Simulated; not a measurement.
**Bands of MgCd**

```
Mg Cd
1.0
     5.00510    0.00000    0.00000
     0.00000    3.22710    0.00000
     0.00000    0.00000    5.27700
Mg Cd
2 2
Direct
  0.25000 0.50000 0.68200
  0.75000 0.50000 0.31800
  0.25000 0.00000 0.17700
  0.75000 0.00000 0.82300
```

Atoms are numbered in the order listed.

The cell is COD entry 2310317, as deposited and not checked against the literature; nothing was relaxed.

Level of theory: DFT, PBE, all-electron LAPW, scalar-relativistic.

Numerical set-up: a Γ-centred 7×11×7 k mesh, Fermi–Dirac smearing of 0.05 eV, basis error target 0.5 meV/atom, no spin polarisation.

Points in fractions of the reciprocal vectors of this cell: Γ (0, 0, 0), X (0.5, 0, 0), S (0.5, 0.5, 0), Y (0, 0.5, 0), Z (0, 0, 0.5), U (0.5, 0, 0.5), R (0.5, 0.5, 0.5), T (0, 0.5, 0.5). The path joins them by straight lines in the order Γ–X–S–Y–Γ–Z–U–R–T; legs that retrace an earlier one aren't tabulated. Energies are in eV from the Fermi level.

(1) Metal or insulator at this level of theory?

(2) Tabulate bands 28 to 33, counted from the lowest band of the run, along the path.

## Answers

(1) No gap opens: metallic or semimetallic.

(2) 
| k (1/Å) | point | band 28 | band 29 | band 30 | band 31 | band 32 | band 33 |
| --- | --- | --- | --- | --- | --- | --- | --- |
| 0.00 | Γ | -2.75 | -2.47 | -2.13 | -0.55 | 3.09 | 3.35 |
| 0.09 |  | -3.04 | -2.44 | -2.12 | -0.20 | 2.77 | 2.97 |
| 0.18 |  | -3.65 | -2.34 | -2.06 | 0.57 | 2.18 | 2.34 |
| 0.27 |  | -4.32 | -2.17 | -1.93 | 1.38 | 1.56 | 1.82 |
| 0.36 |  | -4.97 | -1.95 | -1.76 | 0.98 | 1.04 | 2.59 |
| 0.45 |  | -5.59 | -1.69 | -1.56 | 0.48 | 0.53 | 3.66 |
| 0.54 |  | -6.15 | -1.44 | -1.37 | 0.09 | 0.12 | 4.77 |
| 0.63 | X | -6.65 | -1.29 | -1.29 | -0.06 | -0.06 | 5.90 |
| 0.77 |  | -6.57 | -1.20 | -1.20 | 0.00 | 0.00 | 5.83 |
| 0.91 |  | -6.33 | -0.94 | -0.94 | 0.20 | 0.20 | 4.55 |
| 1.04 |  | -5.93 | -0.52 | -0.52 | 0.53 | 0.53 | 2.96 |
| 1.18 |  | -5.38 | -0.02 | -0.02 | 0.95 | 0.95 | 1.53 |
| 1.32 |  | -4.66 | -0.26 | -0.26 | 0.92 | 0.92 | 1.65 |
| 1.46 |  | -3.79 | -1.46 | -1.46 | 1.56 | 1.56 | 2.39 |
| 1.60 | S | -3.04 | -2.34 | -2.34 | 1.96 | 1.96 | 3.25 |
| 1.69 |  | -2.78 | -2.60 | -1.85 | 1.85 | 1.88 | 3.07 |
| 1.78 |  | -3.17 | -2.08 | -1.32 | 1.62 | 1.70 | 2.81 |
| 1.87 |  | -3.49 | -1.49 | -0.77 | 1.36 | 1.52 | 2.56 |
| 1.96 |  | -3.76 | -0.84 | -0.22 | 1.14 | 1.36 | 2.40 |
| 2.05 |  | -3.95 | -0.13 | 0.30 | 0.98 | 1.25 | 2.35 |
| 2.14 |  | -4.07 | 0.60 | 0.67 | 0.87 | 1.18 | 2.30 |
| 2.23 | Y | -4.11 | 0.81 | 0.84 | 1.10 | 1.10 | 2.28 |
| 2.37 |  | -3.03 | -0.07 | 0.35 | 0.67 | 1.53 | 2.44 |
| 2.51 |  | -1.70 | -0.93 | -0.41 | -0.06 | 0.98 | 3.71 |
| 2.65 |  | -1.61 | -1.14 | -0.75 | -0.21 | 0.44 | 4.40 |
| 2.79 |  | -2.12 | -1.69 | -1.33 | 0.01 | 1.33 | 3.84 |
| 2.92 |  | -2.47 | -2.12 | -1.77 | -0.30 | 2.96 | 3.43 |
| 3.06 |  | -2.68 | -2.38 | -2.04 | -0.49 | 3.18 | 3.43 |
| 3.20 | Γ | -2.75 | -2.47 | -2.13 | -0.55 | 3.09 | 3.35 |
| 3.29 |  | -3.32 | -2.10 | -1.95 | -0.44 | 2.80 | 3.06 |
| 3.37 |  | -4.00 | -2.00 | -1.45 | -0.07 | 2.24 | 2.53 |
| 3.46 |  | -4.65 | -1.82 | -1.13 | 0.54 | 1.65 | 2.04 |
| 3.54 |  | -5.25 | -1.59 | -0.88 | 0.96 | 1.08 | 1.93 |
| 3.63 |  | -5.80 | -1.30 | -0.63 | 0.55 | 0.72 | 2.62 |
| 3.71 |  | -6.27 | -0.99 | -0.35 | 0.08 | 0.34 | 3.52 |
| 3.80 | Z | -6.53 | -0.79 | -0.17 | -0.06 | 0.02 | 4.13 |
| 3.89 |  | -6.49 | -1.36 | -0.94 | 0.65 | 0.75 | 4.17 |
| 3.98 |  | -6.38 | -2.16 | -1.71 | 1.60 | 1.66 | 4.29 |
| 4.07 |  | -6.20 | -2.92 | -2.43 | 2.60 | 2.62 | 4.49 |
| 4.16 |  | -5.96 | -3.62 | -3.10 | 3.56 | 3.67 | 4.77 |
| 4.25 |  | -5.66 | -4.26 | -3.71 | 4.47 | 4.69 | 5.17 |
| 4.34 |  | -5.34 | -4.77 | -4.26 | 5.14 | 5.49 | 5.82 |
| 4.43 | U | -5.46 | -4.73 | -4.73 | 5.53 | 5.53 | 6.31 |
| 4.56 |  | -5.39 | -4.64 | -4.64 | 5.62 | 5.62 | 6.25 |
| 4.70 |  | -5.18 | -4.37 | -4.37 | 5.51 | 5.51 | 5.78 |
| 4.84 |  | -4.83 | -3.95 | -3.95 | 3.99 | 3.99 | 4.49 |
| 4.98 |  | -4.31 | -3.39 | -3.39 | 2.41 | 2.41 | 3.16 |
| 5.12 |  | -3.62 | -2.73 | -2.73 | 0.92 | 0.92 | 1.94 |
| 5.26 |  | -2.77 | -2.06 | -2.06 | -0.43 | -0.43 | 0.93 |
| 5.40 | R | -1.97 | -1.69 | -1.69 | -1.39 | -1.39 | 0.44 |
| 5.49 |  | -1.85 | -1.83 | -1.67 | -1.46 | -0.93 | 0.55 |
| 5.58 |  | -2.17 | -2.04 | -1.75 | -0.94 | -0.39 | 0.87 |
| 5.67 |  | -2.45 | -2.27 | -1.88 | -0.32 | 0.22 | 1.29 |
| 5.76 |  | -2.67 | -2.47 | -2.01 | 0.36 | 0.88 | 1.79 |
| 5.85 |  | -2.83 | -2.63 | -2.11 | 1.11 | 1.60 | 2.34 |
| 5.94 |  | -2.92 | -2.72 | -2.18 | 1.89 | 2.38 | 2.87 |
| 6.03 | T | -2.95 | -2.75 | -2.20 | 2.39 | 3.05 | 3.15 |

Timing: the run behind this (4 atoms in its input) needed 99 s of wall time on one thread of Arm Neoverse V1, with a peak memory of 0.75 GiB. The command was `dft run input.yaml --threads 1 --pin off --max-ram 4096MiB --backend cpu --events-out ev --progress --plain --runs-dir out`. The host was shared, and the program was a development build.
